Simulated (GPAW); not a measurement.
Input of a GPAW 26.7.0 run:

The input run.py:

```python
from ase import Atoms
from ase.filters import FrechetCellFilter
from ase.io import write
from ase.optimize import LBFGS
from gpaw import GPAW, PW, setup_paths

setup_paths.insert(0, '.')

atoms = Atoms(['Si', 'Si', 'Si', 'Si', 'C', 'C', 'C', 'C'],
              cell=[[3.0756941497, 0.0, 0.0],
                    [-1.5378470748, 2.6636292679, 0.0],
                    [0.0, 0.0, 10.07064648]],
              scaled_positions=[[0.0, 0.0, 0.18789438],
                                [0.0, 0.0, 0.68789438],
                                [0.3333333333, 0.6666666667, 0.43784198],
                                [0.6666666667, 0.3333333333, 0.93784198],
                                [0.0, 0.0, 0.00046005],
                                [0.0, 0.0, 0.50046005],
                                [0.3333333333, 0.6666666667, 0.24980259],
                                [0.6666666667, 0.3333333333, 0.74980259]],
              pbc=True)

calc = GPAW(mode=PW(800),
            xc='AM05',
            kpts={'size': (6, 6, 2), 'gamma': True},
            occupations={'name': 'fermi-dirac', 'width': 0.05},
            nbands=32,
            convergence={'density': 1e-06, 'energy': 1e-06, 'eigenstates': 1e-10},
            maxiter=150,
            txt='gpaw.txt')
atoms.calc = calc
opt = LBFGS(FrechetCellFilter(atoms), trajectory='relax.traj', logfile='-')
done = opt.run(fmax=0.05, steps=100)
calc.write('gs.gpw')
write('result.traj', atoms)
print('Converged:', done)
print('Cell:', atoms.cell.cellpar().round(4))
print('Volume:', round(atoms.get_volume(), 4))
print(atoms.get_scaled_positions().round(5))
```

Potentials or basis: PAW data sets generated in the run's folder for this functional, pw.

Run with:

```console
$ gpaw-setup -f AM05 C Si
$ OMP_NUM_THREADS=1 python run.py
```

Question: Estimate the band gap on the k mesh.

Answer: 2.12 eV, indirect (least direct gap 3.25 eV).

Question: What does it give for the relaxed volume?

Answer: 10.37 Å³/atom.

Question: Estimate the space group after relaxing (to 0.05 Å).

Answer: P6_3mc (No. 186).

Question: Estimate the relaxed cell.

Answer: a = 3.082 Å, b = 3.082 Å, c = 10.085 Å, α = 90.00°, β = 90.00°, γ = 120.00°.

Final structure:
```
Si C
1.0
     3.08161    0.00000    0.00000
    -1.54081    2.66875    0.00000
     0.00000    0.00000   10.08511
Si C
4 4
Cartesian
  0.0000 0.0000 1.8958
  0.0000 0.0000 6.9383
  0.0000 1.7792 4.4158
  1.5408 0.8896 9.4583
  0.0000 0.0000 0.0038
  0.0000 0.0000 5.0464
  0.0000 1.7792 2.5192
  1.5408 0.8896 7.5617
```

Caveat: the k mesh is coarse; the real-space grid changes only in steps as the cell moves. As with any semilocal functional, this AM05 gap is likely too small.

Run time: the AM05 cell relaxation behind this (8 atoms in its input) took 98 s of wall time on one thread of Intel Xeon Platinum 8488C (Sapphire Rapids). The host was shared with other jobs, which can slow a run.
